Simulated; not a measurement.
InAg3, settings compared

Run with:

```bash
dft run input.yaml --threads 1 --pin off --max-ram 2560MiB --backend cpu --events-out ev --progress --plain --runs-dir out
```

input.yaml:

```yaml
crystal:
  lattice:
    - [4.21038093, 0.0, 0.0]
    - [0.0, 4.21038093, 0.0]
    - [0.0, 0.0, 4.21038093]
  atoms:
    - { symbol: In, position: [0.0, 0.0, 0.0] }
    - { symbol: Ag, position: [0.0, 0.5, 0.5] }
    - { symbol: Ag, position: [0.5, 0.0, 0.5] }
    - { symbol: Ag, position: [0.5, 0.5, 0.0] }
  symmetry: { tolerance: 0.0003 }
kpoints:
  mp_grid: { grid: [4, 4, 4], shift: [0, 0, 0] }
magnetization:
  spin_polarized: false
scf:
  occupations: { method: gaussian, width: 0.0673 }
hamiltonian:
  pseudopotentials: { kind: paw }
  xc: pbesol
basis:
  ecutwfc: 420
output:
  forces: true
  stress: true
  eigenvalues: true
```

Origin of the cell: a database entry, scaled a little.

Output of this run (shortened):

```
SCF iter   1: F=—  HF=-28092.352333 eV  Δρ=7.45e-3  dr2=3.77e-2  defer=7
SCF iter   2: F=—  HF=-28092.342775 eV  Δρ=1.88e-3  dr2=1.53e-3  defer=13
SCF iter   3: F=—  HF=-28092.342376 eV  Δρ=8.44e-4  dr2=3.25e-4  defer=5
SCF iter   4: F=—  HF=-28092.342307 eV  Δρ=1.46e-4  dr2=1.83e-5  defer=5
SCF iter   5: F=—  HF=-28092.342373 eV  Δρ=4.34e-5  dr2=1.73e-6  defer=5
SCF iter   6: F=-28092.342373 eV  HF=-28092.342373 eV  Δρ=1.14e-5  dr2=7.01e-8
SCF 1 converged in 6 iterations: F = -28092.342373 eV  dr2 = 7.01e-8
SCF converged after 6 iterations
Free energy (F): -28092.342373 eV
Harris-Foulkes:  -28092.342373 eV  (|F-HF|=4.33e-8)
Internal energy: -28092.334595 eV  (E = F + TS)
E sigma→0 (E₀):  -28092.338484 eV
Entropy (-TS):   -0.007778 eV (-1.944 meV/atom)
Fermi energy:    15.667228 eV
--- Per-component energies (eV) ---
  E_band       = -773.305798
  E_kinetic    = 1823.665822
  E_local      = -8071.625156  (includes V_loc(G=0)·N_el)
  E_nonlocal   = 615.569866
  E_hartree    = 3598.747322
  E_xc         = -764.220120
  E_vxc        = -802.587222  (∫ρ·V_xc dr)
  E_paw        = -15587.338306  (= ΣΔE_a)
  E_vpaw       = -1535.849997  (= ΣTr[D̂ρ^β])
  E_aug_tail   = 0.000899  (compensation charges beyond the density's cutoff)
  E_ewald      = -9708.339043
  E_core_change = 1.204120  (= ΣΔE_core)
  E_smearing   = -0.007778  (= −TS)
  Σ components = -28092.342373   (vs F -28092.342373, Δ=0.00e0)
--- Forces (eV/Å), atoms counted from 1 ---
  atom   1  In    -0.000000     0.000000    -0.000000
  atom   2  Ag     0.000000     0.000000    -0.000000
  atom   3  Ag    -0.000000    -0.000000    -0.000000
  atom   4  Ag     0.000000    -0.000000     0.000000
  max |Σ_I F_I| component: 0.0 eV/Å
--- Stress (GPa, compression-positive) ---
       -3.914367       0.000000       0.000000
        0.000000      -3.914367       0.000000
        0.000000       0.000000      -3.914367
  P = ⅓ Tr σ = -3.9144 GPa (-39.144 kbar)
```

The same input was run again with these changes:

1. `accuracy` default → low
2. `scf.occupations.method` gaussian → cold; `scf.occupations.width` 0.0673 → 0.2; `scf.algorithm` default → direct_min
3. `hamiltonian.hubbard` default → { sites: [{ species: Ag, l: d, u_eff: 4.0 }], double_counting: amf }; `hamiltonian.xc` pbesol → lc_wpbe; `scf.initial_density.chi_scale` default → 0.1
4. `crystal.atoms[0].symbol` In → in; `scf.max_iter` default → 50

| run | end | SCF iterations | P (GPa) | max force component (eV/Å) | moment (μB) | ΔE(σ→0) (meV/atom) |
| --- | --- | --- | --- | --- | --- | --- |
| base | converged | 6 | -3.91 | 0.000 | – | 0 |
| 1 | converged | 6 | -3.91 | 0.000 | – | 0.00 |
| 2 | converged | 9 | -4.18 | 0.000 | – | -0.64 |
| 3 | converged | 31 | -3.27 | 0.000 | – | – |
| 4 | input refused | 0 | – | – | – | – |

Energies are compared only where functional, datasets, charge and starting cell are the same.

Not properties of the system: run 2 (too coarse or loose: `scf.occupations.width` = 0.2).

Caveats of the base run: the k mesh is coarse if the cell is a metal.

Run 2: wide smearing.
Run 3: the exchange threshold is loose for a stress.

The base run took 1.6 s on 1 thread of Intel(R) Xeon(R) Platinum 8375C CPU @ 2.90GHz (Ice Lake), on a shared host, peak memory 0.39 GiB, from the program's own first density.
